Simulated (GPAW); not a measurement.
Set up this calculation in GPAW 26.7.0, as an ASE script.

```
Task                : relaxation of cell and atoms
Functional          : PBEsol
Potentials or basis : PAW data sets generated in the run's folder for this functional
Cutoff              : 600 eV
Basis               : pw
k mesh              : 5 × 5 × 3
Occupations         : fermi-dirac, width 0.05 eV
Spin                : no spin polarisation
Maxiter             : 150
Optimizer           : BFGS
Fmax                : 0.02 eV/Å
Max steps           : 60
Convergence         : density=1e-05 forces=0.0001
```

CdSe (Cadmoselite):

```xyz
4
Lattice="4.3000 0.0000 0.0000 -2.1500 3.7239 0.0000 0.0000 0.0000 7.0200" Properties=species:S:1:pos:R:3 pbc="T T T"
Cd    2.1500    1.2413    3.5100
Cd    0.0000    2.4826    0.0000
Se    2.1500    1.2413    6.2127
Se    0.0000    2.4826    2.7027
```

One way to write it, as run:

run.py

```python
from ase import Atoms
from ase.filters import FrechetCellFilter
from ase.io import write
from ase.optimize import BFGS
from gpaw import GPAW, PW, setup_paths

setup_paths.insert(0, '.')

atoms = Atoms(['Cd', 'Cd', 'Se', 'Se'],
              cell=[[4.3, 0.0, 0.0],
                    [-2.15, 3.7239092363, 0.0],
                    [0.0, 0.0, 7.02]],
              scaled_positions=[[0.6666666667, 0.3333333333, 0.5],
                                [0.3333333333, 0.6666666667, 0.0],
                                [0.6666666667, 0.3333333333, 0.885],
                                [0.3333333333, 0.6666666667, 0.385]],
              pbc=True)

calc = GPAW(mode=PW(600),
            xc='PBEsol',
            kpts={'size': (5, 5, 3), 'gamma': True},
            occupations={'name': 'fermi-dirac', 'width': 0.05},
            nbands=31,
            convergence={'density': 1e-05, 'forces': 0.0001},
            maxiter=150,
            txt='gpaw.txt')
atoms.calc = calc
opt = BFGS(FrechetCellFilter(atoms), trajectory='relax.traj', logfile='-')
done = opt.run(fmax=0.02, steps=60)
calc.write('gs.gpw')
write('result.traj', atoms)
print('Converged:', done)
print('Cell:', atoms.cell.cellpar().round(4))
print('Volume:', round(atoms.get_volume(), 4))
print(atoms.get_scaled_positions().round(5))
```

Potentials or basis: PAW data sets generated in the run's folder for this functional, pw.

Launch:

```bash
$ gpaw-setup -f PBEsol Cd Se
$ OMP_NUM_THREADS=1 python run.py
```

It gave:

The relaxed volume is 28.01 Å³/atom. The relaxed cell is a = 4.298 Å, b = 4.298 Å, c = 7.003 Å, α = 90.00°, β = 90.00°, γ = 120.00°, the space group after relaxing (to 0.05 Å) is P6_3mc (No. 186) and the energy gained by relaxing is 4.7 meV/atom. The ionic steps are 10 and the pressure after relaxing is 0.1 GPa. The largest force after relaxing is 0.009 eV/Å and the band gap on the k mesh is 0.54 eV, direct.

Caveat: the real-space grid changes only in steps as the cell moves.

Run time: 3.9 min on 1 thread of Arm Neoverse V1, on a shared host, peak memory 0.26 GiB.
